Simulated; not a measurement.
MgSe (F-43m) from a database of computed structures, relaxed with r2SCAN in a plane-wave code: the symmetry is F-43m (No. 216, cubic); a = 5.947 Å in the conventional setting, 26.29 Å³ an atom. Mg has 4 Se at 2.58 Å; Se has 4 Mg at 2.58 Å. The primitive cell holds 2 atoms in 52.58 Å³. No magnetic order and no zero-point or thermal motion.

Computed values: PBE gives a gap of 2.65 eV and PBE0 (25 % exact exchange) 4.27 eV; one over PBE's mean ε∞ is 0.214. Without spin-orbit coupling PBE's valence top is a threefold level at Γ and the gap is 2.647 eV; with it the level splits into four states above two, Δ₀ = 0.386 eV apart. HSE06+SOC (4×4×4) gives a least gap of 3.49 eV, direct. In PBE's bands the lowest conduction level rises by 0.207 eV from Γ to the point 0.1057 1/Å along Γ–X; the direct gap at Γ is 2.65 eV. r2SCAN's ε∞ is 4.24.

Problem. What is the density?

Solution. The cell holds 1 Mg, 1 Se: M = 1×24.305 + 1×78.971 = 103.28 u in V = 52.58 Å³. ρ = 1.66054 × M/V = 1.66054 × 103.28/52.58 = 3.262 g/cm³, for the static r2SCAN lattice.

Problem. Taking the gap as linear in the share of unscreened exchange, estimate the gap of the hybrid whose share is 1/ε∞.

Solution. The slope is (4.27 − 2.65)/0.25 = 6.48 eV per unit share, so E_g ≈ 2.65 + 6.48 × 0.214 = 4.04 eV. The run with that share gives 4.03 eV (6×6×6 mesh), -0.01 eV from the straight line.

Problem. If the centre of gravity stays and the conduction band doesn't move, what gap follows with spin-orbit coupling?

Solution. The fourfold level rises by Δ₀/3 = 0.129 eV and the twofold one falls by 2Δ₀/3, so E_g ≈ 2.647 − 0.129 = 2.518 eV. The PBE+SOC run gives 2.521 eV, +0.003 eV from the estimate.

Problem. At what wavelength does absorption set in by HSE06+SOC, excitons left aside?

Solution. λ = 1239.84 eV nm/E: 355 nm for the least gap. That lies in the ultraviolet, so by this gap the crystal is transparent to visible light.

Problem. Estimate the electron mass at Γ from the rise of PBE's conduction level.

Solution. A parabola gives m*/mₑ = (ħ²/2mₑ) k²/ΔE = 3.810 × 0.1057²/0.207 = 0.206. The band flattens away from Γ; with E(1 + E/E_g) = ħ²k²/2m* the mass at the edge is 0.206/(1 + 0.207/2.65) = 0.191 (1/E_g is only a rough value for the bending). It is PBE's mass, and a gap that is too small makes it too light.

Problem. What refractive index and reflectivity at normal incidence follow, below the gap and above the phonons?

Solution. n = √4.24 = 2.059; R = ((n − 1)/(n + 1))² = (1.059/3.059)² = 12.0 % a face.

Only the levels marked +SOC include spin-orbit coupling.

The meshes of the hybrids are coarse, so their gaps aren't converged to the digits shown.

Run times: 10 timed runs behind this (inputs of 2 atoms) needed 2.8 s to 2.1 min of wall time each (median 21 s), on 2 threads of Arm Neoverse N1. Among them: PBE band structure, 4 s; PBE relaxation, 4.3 s; r2SCAN relaxation, 9.3 s; PBE0 single point, 89 s. Launch command: `dft run input.yaml --threads 2 --pin off --max-ram 2211MiB --backend cpu --events-out ev --progress --plain --runs-dir out`. This isn't a like-for-like benchmark. The hosts were shared with other jobs. The program was a development build.
